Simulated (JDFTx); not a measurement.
# AlAs under changes of volume

One of the cells (18.577 Å³/atom); the others are scaled copies at fixed shape and fractional positions:

```xyz
2
Lattice="0.0000 2.6485 2.6485 2.6485 0.0000 2.6485 2.6485 2.6485 0.0000" Properties=species:S:1:pos:R:3 pbc="T T T"
As    0.0000    0.0000    0.0000
Al    2.6485    2.6485    2.6485
```

Measurements of this composition are mostly on another form, of space group No. 216.

| Item | Value |
| --- | --- |
| Program | JDFTx 1.7.0 (patched build) |
| Functional | PBEsol |
| Potentials or basis | PseudoDojo-SR-PBEsol-0.4.1-standard with smoothed tails |
| Cutoff | 1143 eV |
| Density cutoff | 9143 eV |
| k mesh | 9 × 9 × 9 |
| Occupations | fermi-dirac, width 0.05 eV |
| Spin | no spin polarisation |

| volume (Å³/atom) | energy over the lowest point (meV/atom) | pressure (GPa) |
| --- | --- | --- |
| 17.462 | ? | ? |
| 17.834 | 0.00 | 1.0 |
| 18.206 | 0.10 | -0.9 |
| 18.577 | 4.28 | -2.5 |
| 18.949 | 12.08 | -4.0 |
| 19.320 | 23.11 | -5.3 |
| 19.692 | 36.95 | -6.5 |

Q: What does the run at 17.462 Å³/atom give?

A: Energy over the lowest point 4.48 meV/atom; pressure 3.1 GPa.

Worked out: A Birch-Murnaghan fit of order 3 (a polynomial in V^(-2/3)) to the other rows has its minimum at 18.01 Å³/atom with B0 = V·E''(V) = 91 GPa and B' = 4.9. It gives 4.55 meV/atom at 17.462 Å³/atom, against the run's 4.48, and -dE/dV = 3.0 GPa, against 3.1.

Energies are extrapolated to zero smearing.

Run times: 7 timed runs behind this (PBEsol equation of state; inputs of 2 atoms) needed 43 to 46 s of wall time each (median 44 s), on one thread of AMD EPYC 9R45 (Zen 5). Launch command: `jdftx -c 1 -i AlAs.in -o AlAs.out`. The hosts were shared, so the times are rough.
